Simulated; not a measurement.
Input and command of a plane-wave DFT calculation:

```yaml
crystal:
  lattice:
    - [2.7530603728, -2.7862923351, 0.0]
    - [2.7530603728, 2.7862923351, 0.0]
    - [0.0, 0.0, 3.9224100445]
  atoms:
    - { symbol: Ca, position: [0.5, 0.5, 0.0] }
    - { symbol: Ti, position: [0.0, 0.0, 0.5] }
    - { symbol: O, position: [0.0, 0.0, 0.0] }
    - { symbol: O, position: [0.0, 0.5, 0.5] }
    - { symbol: O, position: [0.5, 0.0, 0.5] }
basis:
  ecutwfc: 420
kpoints:
  mp_grid: { grid: [6, 6, 6] }
hamiltonian:
  xc: pbe
  hubbard: { sites: [{ species: Ti, l: d, u_eff: 4.0 }] }
scf:
  occupations: { method: gaussian, width: 0.02 }
output:
  forces: true
  stress: true
  eigenvalues: true
```

```bash
dft run input.yaml --threads 1 --pin off --max-ram 2560MiB --backend cpu --events-out ev --progress --plain --runs-dir out
```

Processor: Arm Neoverse V2, 1 thread, on a host shared with other jobs.

Problem. How long does it run, and how much memory does it take?

Solution. About 6.9 s on 1 thread of Arm Neoverse V2 (shared host), peak memory 0.4 GiB. It solves 25 bands at 52 k points (the mesh reduced by the symmetry that the task leaves, which can be less than the crystal's) with about 1201 plane waves, in 10 SCF iterations.
